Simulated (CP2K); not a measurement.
# KBr at PBE/SZV: moving one setting at a time, part 2 of 2

Aim: start from a run with usual settings and see what each changed setting does to the results.

CP2K 2026.2. The steps go on from the part before.

## Step 6: Change: ELECTRONIC_TEMPERATURE = 3000

run.inp reads:

```
&GLOBAL
 PROJECT run
 RUN_TYPE ENERGY_FORCE
 PRINT_LEVEL LOW
&END GLOBAL
&FORCE_EVAL
 METHOD QS
 STRESS_TENSOR ANALYTICAL
 &DFT
  BASIS_SET_FILE_NAME BASIS_MOLOPT
  POTENTIAL_FILE_NAME GTH_POTENTIALS
  &QS
   EXTRAPOLATION USE_GUESS
  &END QS
  &MGRID
   CUTOFF 500
   REL_CUTOFF 50
  &END MGRID
  &XC
   &XC_FUNCTIONAL PBE
   &END XC_FUNCTIONAL
  &END XC
  &KPOINTS
   SCHEME MONKHORST-PACK 5 5 5
   SYMMETRY F
   FULL_GRID F
  &END KPOINTS
  &SCF
   ADDED_MOS 8
   EPS_SCF 1e-6
   MAX_SCF 80
   &DIAGONALIZATION
   &END DIAGONALIZATION
   &MIXING
    METHOD BROYDEN_MIXING
    ALPHA 0.3
   &END MIXING
   &SMEAR
    METHOD FERMI_DIRAC
    ELECTRONIC_TEMPERATURE [K] 3000
   &END SMEAR
   &PRINT
    &ITERATION_INFO
    &END ITERATION_INFO
   &END PRINT
  &END SCF
  &PRINT
   &BAND_STRUCTURE
    FILE_NAME bands.bs
    ADDED_MOS 6
    &KPOINT_SET
     UNITS B_VECTOR
     SPECIAL_POINT 0.00000000 0.00000000 0.00000000
     NPOINTS 0
    &END KPOINT_SET
    &KPOINT_SET
     UNITS B_VECTOR
     SPECIAL_POINT 0.00000000 0.50000000 0.00000000
     NPOINTS 0
    &END KPOINT_SET
    &KPOINT_SET
     UNITS B_VECTOR
     SPECIAL_POINT 0.50000000 0.50000000 0.00000000
     NPOINTS 0
    &END KPOINT_SET
    &KPOINT_SET
     UNITS B_VECTOR
     SPECIAL_POINT 0.50000000 0.50000000 0.50000000
     NPOINTS 0
    &END KPOINT_SET
    &KPOINT_SET
     UNITS B_VECTOR
     SPECIAL_POINT 0.00000000 0.50000000 0.50000000
     NPOINTS 0
    &END KPOINT_SET
   &END BAND_STRUCTURE
  &END PRINT
 &END DFT
 &SUBSYS
  &CELL
   A 3.97586907 0.00000000 0.00000000
   B 0.00000000 3.97586907 0.00000000
   C 0.00000000 -0.00000000 3.97586907
  &END CELL
  &COORD
   SCALED
   K 0.00000000 -0.00000000 -0.00000000
   Br 0.50000000 0.50000000 0.50000000
  &END COORD
  &KIND K
   BASIS_SET SZV-MOLOPT-SR-GTH
   POTENTIAL GTH-PBE
  &END KIND
  &KIND Br
   BASIS_SET SZV-MOLOPT-SR-GTH
   POTENTIAL GTH-PBE
  &END KIND
 &END SUBSYS
 &PRINT
  &STRESS_TENSOR
  &END STRESS_TENSOR
  &FORCES
  &END FORCES
 &END PRINT
&END FORCE_EVAL
```

On the command line:

```
cp2k.psmp -i run.inp
```

Standard output (excerpt; [...] marks lines left out):

```text
[...]
 CP2K| version string:                                       CP2K version 2026.2
[...]
                             - Atoms:                                          2
[...]
                             - Spherical basis functions:                      9
[...]
 Number of electrons:                                                         16
[...]
     1 NoMix/Diag. 0.30E+00    0.2     0.90048993       -41.8162028835 -4.18E+01
[...]
    10 Broy./Diag. 0.30E+00    0.2     0.00000007       -41.7524365171 -2.41E-06
  *** SCF run converged in    10 steps ***
[...]
  Overlap energy of the core charge distribution:               0.00000000000000
  Self energy of the core charge distribution:                -84.76948492805039
  Core Hamiltonian energy:                                     20.30012778630119
  Hartree energy:                                              29.84549188000042
  Exchange-correlation energy:                                 -7.12853535362787
  Electronic entropic energy:                                  -0.00003590178192
  Fermi energy:                                                 0.18923268736433
  Total energy:                                               -41.75243651711923
  Total energy (extrapolated to T->0):                        -41.75241856622827
[...]
 ENERGY| Total FORCE_EVAL ( QS ) energy [hartree]            -41.752436692326661
 FORCES| Atomic forces [hartree/bohr]
 FORCES|   Atom     x               y               z               |f|
 FORCES|      1  4.44848730E-09  4.44850658E-09  4.44849780E-09   7.70502321E-09
 FORCES|      2 -1.01686192E-10 -1.01707687E-10 -1.01689951E-10   1.76140232E-10
 FORCES| Sum     4.34680111E-09  4.34679889E-09  4.34680785E-09
 FORCES| Total atomic force                                       7.52888298E-09
 STRESS| Analytical stress tensor [bar]
 STRESS|                        x                   y                   z
 STRESS|      x        2.60328783786E+04   1.57122429188E-03   1.57122401742E-03
 STRESS|      y        1.57122429188E-03   2.60328783786E+04   1.57122429583E-03
 STRESS|      z        1.57122401742E-03   1.57122429583E-03   2.60328783786E+04
 STRESS| 1/3 Trace                                             2.60328783786E+04
 STRESS| Determinant                                           1.76427617044E+13
[...]
```

Run time: 3.2 s. Hardware: 2 threads of Arm Neoverse V1, shared host; peak memory 0.23 GiB.

Against the reference run the gap moves by 0.00 eV and the energy by -0.1 meV/atom.

## Step 7: Change: XC_FUNCTIONAL = BLYP

Changes to run.inp since step 6:

```diff
@@ -19,3 +19,3 @@
   &XC
-   &XC_FUNCTIONAL PBE
+   &XC_FUNCTIONAL BLYP
    &END XC_FUNCTIONAL
@@ -39,3 +39,3 @@
     METHOD FERMI_DIRAC
-    ELECTRONIC_TEMPERATURE [K] 3000
+    ELECTRONIC_TEMPERATURE [K] 232
    &END SMEAR
```

On the command line:

```
cp2k.psmp -i run.inp
```

Standard output (excerpt; [...] marks lines left out):

```text
[...]
 CP2K| version string:                                       CP2K version 2026.2
[...]
                             - Atoms:                                          2
[...]
                             - Spherical basis functions:                      9
[...]
 Number of electrons:                                                         16
[...]
     1 NoMix/Diag. 0.30E+00    0.2     0.91485854       -41.7428525491 -4.17E+01
[...]
    10 Broy./Diag. 0.30E+00    0.2     0.00000026       -41.6824627974 -2.14E-06
  *** SCF run converged in    10 steps ***
[...]
  Overlap energy of the core charge distribution:               0.00000000000000
  Self energy of the core charge distribution:                -84.76948492805039
  Core Hamiltonian energy:                                     20.30695853884825
  Hartree energy:                                              29.84082724308408
  Exchange-correlation energy:                                 -7.06076365132621
  Electronic entropic energy:                                  -0.00000000000000
  Fermi energy:                                                 0.20471475142497
  Total energy:                                               -41.68246279744427
  Total energy (extrapolated to T->0):                        -41.68246279744427
[...]
 ENERGY| Total FORCE_EVAL ( QS ) energy [hartree]            -41.682463013788535
 FORCES| Atomic forces [hartree/bohr]
 FORCES|   Atom     x               y               z               |f|
 FORCES|      1  4.45474790E-09  4.45477319E-09  4.45475288E-09   7.71586717E-09
 FORCES|      2 -9.32108541E-11 -9.32311340E-11 -9.32219461E-11   1.61464048E-10
 FORCES| Sum     4.36153704E-09  4.36154205E-09  4.36153093E-09
 FORCES| Total atomic force                                       7.55440312E-09
 STRESS| Analytical stress tensor [bar]
 STRESS|                        x                   y                   z
 STRESS|      x        3.23274552731E+04   1.56217453282E-03   1.56217414040E-03
 STRESS|      y        1.56217453282E-03   3.23274552731E+04   1.56217399720E-03
 STRESS|      z        1.56217414040E-03   1.56217399720E-03   3.23274552731E+04
 STRESS| 1/3 Trace                                             3.23274552731E+04
 STRESS| Determinant                                           3.37842714989E+13
[...]
```

Run time: 3 s. Hardware: 2 threads of Arm Neoverse V1, shared host; peak memory 0.23 GiB.

Totals of another method or basis aren't compared here.

## Step 8: Change: ELECTRONIC_TEMPERATURE = 20000

Changes to run.inp since step 7:

```diff
@@ -19,3 +19,3 @@
   &XC
-   &XC_FUNCTIONAL BLYP
+   &XC_FUNCTIONAL PBE
    &END XC_FUNCTIONAL
@@ -39,3 +39,3 @@
     METHOD FERMI_DIRAC
-    ELECTRONIC_TEMPERATURE [K] 232
+    ELECTRONIC_TEMPERATURE [K] 20000
    &END SMEAR
```

On the command line:

```
cp2k.psmp -i run.inp
```

Standard output (excerpt; [...] marks lines left out):

```text
[...]
 CP2K| version string:                                       CP2K version 2026.2
[...]
                             - Atoms:                                          2
[...]
                             - Spherical basis functions:                      9
[...]
 Number of electrons:                                                         16
[...]
     1 NoMix/Diag. 0.30E+00    0.2     0.26996936       -41.8162028835 -4.18E+01
[...]
     8 Broy./Diag. 0.30E+00    0.2     0.00000029       -41.8012802830  5.52E-06
  *** SCF run converged in     8 steps ***
[...]
  Overlap energy of the core charge distribution:               0.00000000000000
  Self energy of the core charge distribution:                -84.76948492805039
  Core Hamiltonian energy:                                     20.33324022660729
  Hartree energy:                                              29.86221989988665
  Exchange-correlation energy:                                 -7.09146255959415
  Electronic entropic energy:                                  -0.13579297566986
  Fermi energy:                                                 0.23371198261715
  Total energy:                                               -41.80128028299723
  Total energy (extrapolated to T->0):                        -41.73338379516230
[...]
 ENERGY| Total FORCE_EVAL ( QS ) energy [hartree]            -41.801277130576032
 FORCES| Atomic forces [hartree/bohr]
 FORCES|   Atom     x               y               z               |f|
 FORCES|      1  4.30025750E-09  4.30026644E-09  4.30026483E-09   7.44827387E-09
 FORCES|      2 -1.09953079E-10 -1.09964514E-10 -1.09958938E-10   1.90454304E-10
 FORCES| Sum     4.19030442E-09  4.19030193E-09  4.19030590E-09
 FORCES| Total atomic force                                       7.25781957E-09
 STRESS| Analytical stress tensor [bar]
 STRESS|                        x                   y                   z
 STRESS|      x        9.02442277927E+04   1.53264848711E-03   1.53264734035E-03
 STRESS|      y        1.53264848711E-03   9.02442277927E+04   1.53264682771E-03
 STRESS|      z        1.53264734035E-03   1.53264682771E-03   9.02442277927E+04
 STRESS| 1/3 Trace                                             9.02442277927E+04
 STRESS| Determinant                                           7.34950854678E+14
[...]
```

It took 2.7 s on 2 threads of Arm Neoverse V1, shared host; peak memory 0.23 GiB.

Against the reference run the gap moves by +0.46 eV and the energy by -664.6 meV/atom. At a high electronic temperature the free energy holds a large −TS term.

## Step 9: Results

What follows sums up all 2 parts.

| change | ends | gap (eV) | energy (meV/atom) | pressure (GPa) | time |
| --- | --- | --- | --- | --- | --- |
| none | converged | 3.20 | 0 | 2.6 | 3.2 s |
| KPOINTS = 4x4x4 | converged | +0.01 | -6.5 | 0.0 | 2.8 s |
| CUTOFF = 280 | converged | 0.00 | 0.0 | 0.0 | 2.5 s |
| XC_FUNCTIONAL = OLYP | converged | +0.74 | – | +2.3 | 3.1 s |
| ELECTRONIC_TEMPERATURE = 3000 | converged | 0.00 | -0.1 | 0.0 | 3.2 s |
| XC_FUNCTIONAL = BLYP | converged | +0.04 | – | +0.6 | 3 s |
| ELECTRONIC_TEMPERATURE = 20000 | converged | +0.46 | -664.6 | +6.4 | 2.7 s |

The first row holds values, the others changes from it. Keys are the program's: temperature in eV (tblite) or K (CP2K), cutoffs in Ry, CUTOFP in Å. Among the numerical settings, ELECTRONIC_TEMPERATURE = 20000 moves the energy most (-664.6 meV/atom). The changed runs test settings; they are no properties of the crystal.
